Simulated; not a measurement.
Geometry optimisation: input, command and trajectory.

```yaml
crystal:
  lattice:
    - [6.2652845352, -3.617263713, 3.29488376]
    - [2.5061138141, -7.2345274259, -3.2948837601]
    - [7.5183414423, 1.4469054852, -3.29488376]
  atoms:
    - { symbol: Mn, position: [0.3436140104, 0.2246993004, 0.4746993004], spin: 4.0 }
    - { symbol: B, position: [0.3296540954, 0.9169286291, 0.419526671] }
    - { symbol: B, position: [0.3296540954, 0.169526671, 0.1669286291] }
    - { symbol: B, position: [0.6676399045, 0.0839995613, 0.5849474185] }
    - { symbol: B, position: [0.1707282847, 0.9562779514, 0.2062779514] }
    - { symbol: B, position: [0.4967889789, 0.8740924159, 0.6282747507] }
    - { symbol: B, position: [0.9992347864, 0.7514776279, 0.249722217] }
    - { symbol: B, position: [0.3458864327, 0.6583601849, 0.6588804541] }
    - { symbol: B, position: [0.8382053081, 0.5399048587, 0.2880335222] }
    - { symbol: B, position: [0.6676399045, 0.3349474185, 0.3339995613] }
    - { symbol: B, position: [0.8382053081, 0.0380335222, 0.7899048587] }
    - { symbol: B, position: [0.672382579, 0.8296723105, 0.829683926] }
    - { symbol: B, position: [0.175734945, 0.7035754402, 0.4514160904] }
    - { symbol: B, position: [0.5158339127, 0.6149773722, 0.8649773722] }
    - { symbol: B, position: [0.9967915459, 0.5031291181, 0.4987320721] }
    - { symbol: B, position: [0.3458864327, 0.4088804541, 0.9083601849] }
    - { symbol: B, position: [0.8447920144, 0.2839865536, 0.5339865536] }
    - { symbol: B, position: [0.9992347864, -0.000277783, 0.0014776279] }
    - { symbol: B, position: [0.8352584426, 0.7905262741, 0.0405262741] }
    - { symbol: B, position: [0.672382579, 0.579683926, 0.0796723105] }
    - { symbol: B, position: [0.173213338, 0.4554038181, 0.7054038181] }
    - { symbol: B, position: [0.4967889789, 0.3782747507, 0.1240924159] }
    - { symbol: B, position: [0.9967915459, 0.2487320721, 0.7531291181] }
    - { symbol: B, position: [0.175734945, 0.2014160904, 0.9535754402] }
    - { symbol: "N", position: [0.6216225076, 0.6739698679, 0.9239698679] }
    - { symbol: "N", position: [0.4602530377, 0.46324128, 0.9604386201] }
    - { symbol: "N", position: [0.4602530377, 0.7104386201, 0.71324128] }
    - { symbol: "N", position: [0.7820556491, 0.6365621031, 0.1360300381] }
    - { symbol: "N", position: [0.2858195877, 0.5088520326, 0.7588520326] }
    - { symbol: "N", position: [0.6107839958, 0.4314164727, 0.1803571973] }
    - { symbol: "N", position: [0.1165068753, 0.3013698528, 0.8013046243] }
    - { symbol: "N", position: [0.4106302703, 0.2482180565, 0.229948841] }
    - { symbol: "N", position: [0.940275452, 0.0987433375, 0.8509789952] }
    - { symbol: "N", position: [0.7820556491, 0.8860300381, 0.8865621031] }
    - { symbol: "N", position: [0.940275452, 0.6009789952, 0.3487433375] }
    - { symbol: "N", position: [0.7918487002, 0.3827751891, 0.3811782787] }
    - { symbol: "N", position: [0.28898704, 0.2564804924, 0.0044577919] }
    - { symbol: "N", position: [0.5971397955, 0.1981373623, 0.4481373623] }
    - { symbol: "N", position: [0.114846425, 0.0529115939, 0.0531952051] }
    - { symbol: "N", position: [0.4106302703, 0.979948841, 0.4982180565] }
    - { symbol: "N", position: [0.9446064652, 0.8470949447, 0.0970949447] }
    - { symbol: "N", position: [0.1165068753, 0.5513046243, 0.5513698528] }
    - { symbol: "N", position: [0.9519505194, 0.3430215783, 0.5930215783] }
    - { symbol: "N", position: [0.7918487002, 0.1311782787, 0.6327751891] }
    - { symbol: "N", position: [0.2762650788, 0.0144277061, 0.2644277061] }
    - { symbol: "N", position: [0.6107839958, 0.9303571973, 0.6814164727] }
    - { symbol: "N", position: [0.114846425, 0.8031952051, 0.3029115939] }
    - { symbol: "N", position: [0.28898704, 0.7544577919, 0.5064804924] }
  host:
    lattice:
      - [1.253056907, 0.7234527426, 3.2948837601]
      - [-1.253056907, 0.7234527426, 3.2948837601]
      - [0.0, -1.4469054852, 3.29488376]
    atoms:
      - { symbol: B, position: [0.9996975441, 0.9996975441, 0.9996975441] }
      - { symbol: "N", position: [0.3327354559, 0.3327354559, 0.3327354559] }
basis:
  ecutwfc: 420
  xc_grid: 2
kpoints:
  mp_grid: { grid: [2, 2, 2], shift: [0.5, 0.5, 0.5] }
hamiltonian:
  xc: pbe
  dispersion: d3bj
scf:
  occupations: { method: gaussian, width: 0.01 }
output:
  forces: true
  stress: false
  eigenvalues: true
  populations: true
  charged_corrections:
    defect_position: [0.49959673, 0.12525205, 0.37525205]
    epsilon: [[6.5997, 0.0, 0.0], [0.0, 6.5997, 0.0], [0.0, 0.0, 3.0904]]
  write_density: true
  write_potential: true
  elf: true
  volumetric_format: npy
magnetization:
  spin_polarized: true
relax:
  adjacent_minimum: "off"
  f_tol: 0.025
  max_steps: 45
```

```bash
dft run input.yaml --threads 4 --pin off --max-ram 10240MiB --backend cpu --events-out ev --progress --plain --runs-dir out
```

Level of theory: DFT PBE+D3(BJ), scalar-relativistic, plane waves, PAW.

The cell holds a point defect: Mn on a B site (a), neutral.

Of 7 frames 4 are shown, positions in Å and forces in eV/Å; the SCF threshold varies from step to step.

```xyz
48
Lattice="6.2653 -3.6173 3.2949 2.5061 -7.2345 -3.2949 7.5183 1.4469 -3.2949" Properties=species:S:1:pos:R:3:forces:R:3 pbc="T T T" step=1 free_energy_over_end_meV_per_atom=1.50
Mn    6.2849   -2.1817   -1.1723   -0.0964    0.0557    0.1111
B     7.5174   -7.2190   -3.3173    0.1421    0.1492   -0.0865
B     3.7453   -2.1774   -0.0224   -0.0581   -0.1976   -0.0865
B     8.7913   -2.1764   -0.0043    0.0234   -0.1350   -0.0086
B     5.0171   -7.2373   -3.2680   -0.0817    0.0472    0.0257
B    10.0267   -7.2116   -3.3133   -0.1261   -0.0497    0.0070
B    10.0213   -8.6898   -0.0065   -0.0051   -0.0032    0.0006
B     8.7707   -5.0607   -3.2005   -0.0216   -0.1160    0.0052
B     8.7702   -6.5212    0.0338    0.0035    0.0351   -0.0019
B     7.5335   -4.3549   -0.0043    0.1286    0.0472   -0.0086
B    11.2857   -2.1642    0.0338   -0.0287   -0.0205   -0.0019
B    12.5298   -7.2340   -3.2520   -0.0122   -0.0089    0.0139
B     6.2582   -5.0726   -3.2265    0.0346    0.0534   -0.0310
B    11.2762   -5.0634   -3.1767    0.0168   -0.0097   -0.0008
B    11.2557   -6.5239   -0.0167   -0.0867    0.1223   -0.0460
B    10.0211   -2.8949   -3.2005    0.0897    0.0767    0.0052
B    10.0193   -4.3377    0.0884    0.0363   -0.0209   -0.0449
B     6.2709   -3.6103    3.2884    0.0003    0.0060    0.0006
B     7.5190   -8.6818    0.0139   -0.0069    0.0040    0.0004
B     6.2644   -6.5106    0.0429    0.0017    0.0150    0.0139
B     7.5300   -2.9005   -3.2540    0.1500   -0.0866   -0.4941
B     4.9935   -4.3541   -0.0184   -0.0200    0.1340    0.0070
B    12.5308   -4.3154   -0.0167   -0.1493    0.0140   -0.0460
B     8.7751   -0.7131   -3.2265   -0.0290   -0.0567   -0.0310
N    12.5304   -5.7875   -3.2169    0.0052   -0.0030   -0.0060
N    11.2655   -3.6265   -3.1744   -0.0453   -0.0351   -0.0232
N    10.0264   -5.7726   -3.1744    0.0077    0.0568   -0.0232
N     7.5178   -7.2373    0.0312    0.0011   -0.0133   -0.0085
N     8.7713   -3.6172   -3.2352   -0.1461    0.0843    0.0099
N     6.2639   -5.0695   -0.0033    0.0217   -0.0523    0.0227
N     7.5097   -1.4423   -3.2493    0.1844   -0.0455   -0.1684
N     4.9236   -2.9484   -0.2225   -0.9113   -0.4255    0.4589
N    12.5365   -2.8843   -0.0311    0.0351   -0.0282   -0.0065
N    13.7858   -7.9561   -3.2637    0.0121    0.0057   -0.0085
N    10.0192   -7.2444   -0.0311    0.0420   -0.0163   -0.0065
N     8.7863   -5.0820    0.0919   -0.0364   -0.1247   -0.0116
N     2.4869   -2.8944    0.0924   -0.0690   -0.0045    0.0240
N     7.6071   -2.9450   -0.1619    0.7822   -0.4516    0.4125
N     1.2521   -0.7213    0.0288    0.0300    0.0355   -0.0103
N     8.7744   -7.8540   -3.5174   -0.0872    1.0019    0.4589
N     8.7711   -9.4047    0.0014    0.0078   -0.0045    0.0028
N     6.2570   -3.6121   -3.2493    0.1316   -0.1370   -0.1684
N    11.2824   -5.0670    0.0524   -0.0592    0.0342   -0.3045
N    10.0473   -2.8978    0.0919    0.0897    0.0939   -0.0116
N     3.7551   -0.7211   -0.0085    0.0887   -0.0512    0.0292
N    11.2814   -7.9541   -3.2981    0.0561    0.0073    0.0227
N     5.0098   -5.7879   -3.2661   -0.0158   -0.0437   -0.0103
N     7.5092   -5.7707   -3.2025   -0.0306    0.0620    0.0240
48
Lattice="6.2653 -3.6173 3.2949 2.5061 -7.2345 -3.2949 7.5183 1.4469 -3.2949" Properties=species:S:1:pos:R:3:forces:R:3 pbc="T T T" step=3 free_energy_over_end_meV_per_atom=0.20
Mn    6.2800   -2.1788   -1.1165   -0.0047    0.0027   -0.3470
B     7.5121   -7.2048   -3.2976    0.0072   -0.0535   -0.0167
B     3.7303   -2.1798   -0.0027    0.0499    0.0205   -0.0167
B     8.8030   -2.1805    0.0174   -0.0636    0.0050   -0.0238
B     5.0149   -7.2361   -3.2633   -0.0183    0.0106   -0.0031
B    10.0273   -7.2061   -3.2803   -0.0067   -0.1113   -0.0371
B    10.0222   -8.6907   -0.0155   -0.0055    0.0006   -0.0062
B     8.7684   -5.0573   -3.2113    0.0069   -0.0324    0.0019
B     8.7743   -6.5263    0.0275    0.0084   -0.0095   -0.0088
B     7.5429   -4.3630    0.0174   -0.0362    0.0526   -0.0238
B    11.2921   -2.1653    0.0275    0.0125   -0.0026   -0.0088
B    12.5312   -7.2350   -3.2418   -0.0016   -0.0055    0.0125
B     6.2554   -5.0656   -3.2489   -0.0108    0.0528    0.0037
B    11.2766   -5.0637   -3.1709    0.0130   -0.0075    0.0132
B    11.2580   -6.5213   -0.0437    0.0634    0.0787    0.0229
B    10.0170   -2.8946   -3.2113    0.0315    0.0103    0.0019
B    10.0255   -4.3413    0.0657   -0.0019    0.0011   -0.0023
B     6.2722   -3.6107    3.2794   -0.0033    0.0045   -0.0062
B     7.5206   -8.6827    0.0105   -0.0003    0.0002   -0.0042
B     6.2661   -6.5114    0.0530    0.0040    0.0041    0.0125
B     7.5282   -2.8995   -3.3234   -0.0515    0.0297    0.0780
B     4.9890   -4.3574    0.0145    0.0931    0.0614   -0.0371
B    12.5297   -4.3187   -0.0437   -0.0364   -0.0943    0.0229
B     8.7677   -0.7142   -3.2489   -0.0511   -0.0170    0.0037
N    12.5314   -5.7881   -3.2089   -0.0006    0.0004   -0.0199
N    11.2602   -3.6292   -3.1664   -0.0257   -0.0111   -0.0197
N    10.0261   -5.7666   -3.1664   -0.0033    0.0278   -0.0197
N     7.5198   -7.2390    0.0304   -0.0049    0.0068   -0.0035
N     8.7669   -3.6146   -3.2737   -0.0265    0.0153   -0.0060
N     6.2659   -5.0700    0.0258   -0.0057    0.0085   -0.0168
N     7.5082   -1.4452   -3.2967    0.0230   -0.0107    0.0343
N     4.9017   -2.9564   -0.1699   -0.2031   -0.1022    0.1312
N    12.5402   -2.8869   -0.0442    0.0109    0.0008    0.0378
N    13.7882   -7.9570   -3.2644   -0.0084    0.0009   -0.0035
N    10.0233   -7.2463   -0.0442    0.0048   -0.0098    0.0378
N     8.7940   -5.0906    0.0874   -0.0116   -0.0173   -0.0148
N     2.4747   -2.8960    0.0915   -0.0063    0.0098   -0.0203
N     7.6270   -2.9565   -0.1185    0.1893   -0.1093    0.1110
N     1.2513   -0.7212    0.0211    0.0279    0.0065    0.0020
N     8.7703   -7.8310   -3.4647   -0.0131    0.2270    0.1312
N     8.7723   -9.4054   -0.0040   -0.0046    0.0026    0.0052
N     6.2587   -3.6094   -3.2967    0.0208   -0.0145    0.0343
N    11.2843   -5.0681    0.0036    0.0010   -0.0006    0.0482
N    10.0586   -2.9002    0.0874    0.0092    0.0187   -0.0148
N     3.7537   -0.7203    0.0129    0.0427   -0.0246   -0.0307
N    11.2829   -7.9556   -3.2690   -0.0102    0.0007   -0.0168
N     5.0094   -5.7872   -3.2738    0.0083   -0.0274    0.0020
N     7.5045   -5.7593   -3.2034   -0.0116    0.0006   -0.0203
48
Lattice="6.2653 -3.6173 3.2949 2.5061 -7.2345 -3.2949 7.5183 1.4469 -3.2949" Properties=species:S:1:pos:R:3:forces:R:3 pbc="T T T" step=5 free_energy_over_end_meV_per_atom=0.01
Mn    6.2732   -2.1749   -1.1210   -0.0085    0.0049   -0.0802
B     7.5109   -7.2044   -3.3008   -0.0012    0.0084    0.0015
B     3.7293   -2.1789   -0.0059   -0.0079   -0.0031    0.0015
B     8.8032   -2.1805    0.0043   -0.0036   -0.0080   -0.0018
B     5.0147   -7.2360   -3.2719   -0.0086    0.0050    0.0077
B    10.0284   -7.2082   -3.2885   -0.0048    0.0009    0.0014
B    10.0224   -8.6910   -0.0095    0.0002    0.0049    0.0025
B     8.7688   -5.0586   -3.2157   -0.0058    0.0160   -0.0042
B     8.7750   -6.5271    0.0277    0.0057   -0.0052    0.0036
B     7.5430   -4.3632    0.0043    0.0051    0.0071   -0.0018
B    11.2931   -2.1654    0.0277    0.0073   -0.0023    0.0036
B    12.5318   -7.2355   -3.2544   -0.0005   -0.0005    0.0042
B     6.2546   -5.0645   -3.2421   -0.0069    0.0241    0.0024
B    11.2774   -5.0641   -3.1860    0.0085   -0.0049    0.0070
B    11.2587   -6.5195   -0.0198    0.0091    0.0028    0.0095
B    10.0184   -2.8943   -3.2157   -0.0168   -0.0029   -0.0042
B    10.0233   -4.3400    0.0709    0.0249   -0.0144    0.0022
B     6.2725   -3.6107    3.2854   -0.0042   -0.0026    0.0025
B     7.5209   -8.6829    0.0069   -0.0001    0.0000    0.0082
B     6.2668   -6.5116    0.0405    0.0002    0.0007    0.0042
B     7.5282   -2.8995   -3.2996   -0.0087    0.0050    0.0115
B     4.9914   -4.3573    0.0064   -0.0032    0.0038    0.0014
B    12.5285   -4.3202   -0.0198    0.0022   -0.0093    0.0095
B     8.7663   -0.7140   -3.2421   -0.0243   -0.0061    0.0024
N    12.5323   -5.7886   -3.2224   -0.0052    0.0030   -0.0064
N    11.2608   -3.6301   -3.1809    0.0099    0.0033   -0.0020
N    10.0272   -5.7668   -3.1809    0.0021   -0.0102   -0.0020
N     7.5202   -7.2392    0.0237   -0.0018    0.0026   -0.0034
N     8.7665   -3.6144   -3.2686    0.0144   -0.0083    0.0005
N     6.2667   -5.0703    0.0090   -0.0012    0.0011    0.0061
N     7.5070   -1.4459   -3.2695    0.0118    0.0067   -0.0041
N     4.8990   -2.9566   -0.1557    0.0051    0.0007    0.0122
N    12.5411   -2.8883   -0.0277   -0.0015    0.0068   -0.0023
N    13.7886   -7.9573   -3.2712   -0.0032    0.0003   -0.0034
N    10.0250   -7.2464   -0.0277   -0.0066   -0.0021   -0.0023
N     8.7936   -5.0915    0.0800   -0.0150    0.0025   -0.0008
N     2.4731   -2.8955    0.0853    0.0245    0.0053   -0.0021
N     7.6314   -2.9591   -0.1278    0.0033   -0.0019    0.0155
N     1.2515   -0.7212    0.0207    0.0110    0.0032   -0.0005
N     8.7692   -7.8285   -3.4506    0.0019   -0.0048    0.0122
N     8.7724   -9.4055   -0.0012    0.0003   -0.0002   -0.0054
N     6.2588   -3.6080   -3.2695    0.0001   -0.0135   -0.0041
N    11.2838   -5.0678    0.0331   -0.0171    0.0099   -0.0080
N    10.0593   -2.8994    0.0800   -0.0096    0.0117   -0.0008
N     3.7534   -0.7201   -0.0010    0.0098   -0.0057    0.0033
N    11.2835   -7.9561   -3.2859   -0.0016    0.0005    0.0061
N     5.0095   -5.7874   -3.2742    0.0027   -0.0111   -0.0005
N     7.5033   -5.7582   -3.2096    0.0077   -0.0238   -0.0021
48
Lattice="6.2653 -3.6173 3.2949 2.5061 -7.2345 -3.2949 7.5183 1.4469 -3.2949" Properties=species:S:1:pos:R:3:forces:R:3 pbc="T T T" step=7 free_energy_over_end_meV_per_atom=0.00
Mn    6.2713   -2.1739   -1.1280    0.0055   -0.0032   -0.0133
B     7.5112   -7.2050   -3.3000    0.0022   -0.0016   -0.0018
B     3.7300   -2.1790   -0.0051    0.0025   -0.0011   -0.0018
B     8.8023   -2.1806    0.0029   -0.0008   -0.0038    0.0004
B     5.0149   -7.2361   -3.2686    0.0016   -0.0009   -0.0004
B    10.0280   -7.2089   -3.2885   -0.0004    0.0014   -0.0007
B    10.0224   -8.6910   -0.0079    0.0004   -0.0003    0.0000
B     8.7690   -5.0588   -3.2170    0.0006    0.0000   -0.0001
B     8.7748   -6.5268    0.0286   -0.0005    0.0013   -0.0003
B     7.5426   -4.3623    0.0029    0.0029    0.0026    0.0004
B    11.2929   -2.1654    0.0286   -0.0014   -0.0003   -0.0003
B    12.5315   -7.2356   -3.2526   -0.0006   -0.0001    0.0002
B     6.2548   -5.0645   -3.2416   -0.0002   -0.0003   -0.0007
B    11.2776   -5.0642   -3.1853    0.0006   -0.0003   -0.0010
B    11.2587   -6.5197   -0.0211   -0.0001    0.0015    0.0015
B    10.0186   -2.8944   -3.2170    0.0003   -0.0005   -0.0001
B    10.0232   -4.3400    0.0698    0.0008   -0.0005   -0.0013
B     6.2725   -3.6107    3.2870    0.0005   -0.0001    0.0000
B     7.5207   -8.6828    0.0092   -0.0001    0.0001   -0.0015
B     6.2667   -6.5114    0.0423   -0.0002    0.0006    0.0002
B     7.5286   -2.8997   -3.3011   -0.0002    0.0001    0.0015
B     4.9918   -4.3566    0.0064   -0.0014   -0.0004   -0.0007
B    12.5287   -4.3201   -0.0211   -0.0013   -0.0007    0.0015
B     8.7665   -0.7142   -3.2416    0.0001    0.0004   -0.0007
N    12.5323   -5.7886   -3.2212   -0.0003    0.0002   -0.0004
N    11.2614   -3.6299   -3.1813   -0.0016    0.0004    0.0008
N    10.0273   -5.7673   -3.1813   -0.0012    0.0012    0.0008
N     7.5201   -7.2391    0.0254    0.0002   -0.0004    0.0009
N     8.7671   -3.6148   -3.2704   -0.0031    0.0018    0.0004
N     6.2666   -5.0700    0.0103   -0.0002   -0.0018   -0.0009
N     7.5074   -1.4459   -3.2712   -0.0029   -0.0017    0.0021
N     4.9003   -2.9559   -0.1566   -0.0059    0.0002    0.0035
N    12.5410   -2.8881   -0.0275    0.0011   -0.0010    0.0003
N    13.7884   -7.9572   -3.2695    0.0004    0.0000    0.0009
N    10.0247   -7.2464   -0.0275    0.0014   -0.0004    0.0003
N     8.7931   -5.0910    0.0797    0.0026   -0.0024    0.0009
N     2.4739   -2.8955    0.0851   -0.0019   -0.0005    0.0010
N     7.6303   -2.9585   -0.1321   -0.0027    0.0016   -0.0031
N     1.2518   -0.7213    0.0229   -0.0011    0.0001    0.0009
N     8.7692   -7.8300   -3.4515   -0.0031    0.0050    0.0035
N     8.7724   -9.4055    0.0002    0.0003   -0.0002    0.0006
N     6.2590   -3.6083   -3.2712    0.0000    0.0033    0.0021
N    11.2835   -5.0676    0.0303    0.0047   -0.0027    0.0026
N    10.0585   -2.8992    0.0797    0.0034   -0.0011    0.0009
N     3.7538   -0.7203    0.0018   -0.0012    0.0007   -0.0003
N    11.2833   -7.9562   -3.2846    0.0014    0.0011   -0.0009
N     5.0097   -5.7876   -3.2720   -0.0007    0.0009    0.0009
N     7.5037   -5.7589   -3.2098   -0.0005    0.0019    0.0010
```

It took 77 s on 4 threads of Intel(R) Xeon(R) 6975P-C (Granite Rapids), on a shared host, peak memory 1.7 GiB.

Only parallel moments were tried here. An atom lies near a switch of its D3 coefficient C6 between reference coordination numbers, so the dispersion energy changes steeply there and can make or shift the minimum.